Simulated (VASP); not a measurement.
YSe, 8 atoms in the cell. The structure is cubic, space group Fm-3m (No. 225). Conventional cell: a = 5.703 Å, b = 5.703 Å, c = 5.703 Å, α = 90.00°, β = 90.00°, γ = 90.00°. Y (site symmetry m-3m) is surrounded by 6 Se at 2.85 Å. Around Se (site symmetry m-3m) lie 6 Y at 2.85 Å. 

```yaml
Program: VASP 6.6.1
Task: atomic charges
Functional: optB86b-vdW
Potentials_or_basis: VASP PAW PBE potentials, release 64 (Y_sv, Se)
Cutoff: 500 eV
k_mesh: 5 × 5 × 5
Occupations: gaussian, width 0.05 eV
Spin: no spin polarisation
Further_INCAR_settings: ALGO = Fast; EDIFF = 1e-07
```

Potentials or basis: VASP PAW PBE potentials, release 64 (Y_sv, Se).

Run with:

```bash
$ ase convert -i cif -o vasp YSe.cif POSCAR
$ cat potpaw_PBE.64/Y_sv/POTCAR potpaw_PBE.64/Se/POTCAR > POTCAR
$ mpirun -np 1 vasp_std > vasp.out
```

Hardware: 1 thread of Intel(R) Xeon(R) Platinum 8488C (Sapphire Rapids) (shared host).

How long does it take, and how much memory?

Wall time 5.9 min on 1 thread of Intel(R) Xeon(R) Platinum 8488C (Sapphire Rapids) (shared host), peak memory 0.66 GiB. Counts: scf iterations 28, k points 10.
